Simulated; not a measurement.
**GeSe$_{2}$ (I-42d), random displacements**

Theory: DFT PBE, scalar-relativistic, plane waves, PAW. Cutoff 420 eV, Γ-centred 6×6×6 k-points, Gaussian smearing of 0.05 eV. No spin polarisation. Energies are free energies at this smearing, counted from the undisturbed cell; pressure is positive in compression.

Reference structure (as given, not relaxed at this level; this form isn't the usual structure):

```
Ge Se
1.0
    -2.96832    2.96832    4.78565
     2.96832   -2.96832    4.78565
     2.96832    2.96832   -4.78565
Ge Se
2 4
Direct
  0.75000 0.25000 0.50000
  0.00000 0.00000 0.00000
  0.63704 0.62500 0.51204
  0.37500 0.88704 0.01204
  0.87500 0.36296 0.98796
  0.11296 0.12500 0.48796
```

The atoms are displaced (Å, in the unstrained cell):

| atom | ux | uy | uz |
| --- | --- | --- | --- |
| Ge1 | 0.013 | -0.057 | 0.010 |
| Ge2 | -0.027 | 0.002 | 0.003 |
| Se3 | 0.005 | -0.001 | 0.004 |
| Se4 | -0.005 | -0.011 | 0.027 |
| Se5 | 0.001 | 0.067 | -0.024 |
| Se6 | 0.013 | 0.001 | -0.021 |

Strain (Voigt, engineering shear): (0.0170, 0.0011, 0.1009, -0.0635, 0.1085, 0.0732).

Task: What are the energy change, the stress and the forces?

Result: ΔE = 98.7 meV/atom; stress (xx, yy, zz, yz, xz, xy; compression positive) (-1.36, -0.86, -2.10, 3.09, -3.52, -3.83) GPa; gap on the mesh 1.00 eV.
| atom | Fx (eV/Å) | Fy | Fz |
| --- | --- | --- | --- |
| Ge1 | 0.99 | -0.31 | -0.88 |
| Ge2 | 0.93 | -1.04 | -0.98 |
| Se3 | 0.25 | 0.34 | -0.05 |
| Se4 | -0.40 | 1.27 | 1.08 |
| Se5 | -0.68 | -0.51 | -0.04 |
| Se6 | -1.10 | 0.25 | 0.87 |

Cost: 1 run of about 1.3 core-minutes, on Arm Neoverse V2 (shared hosts).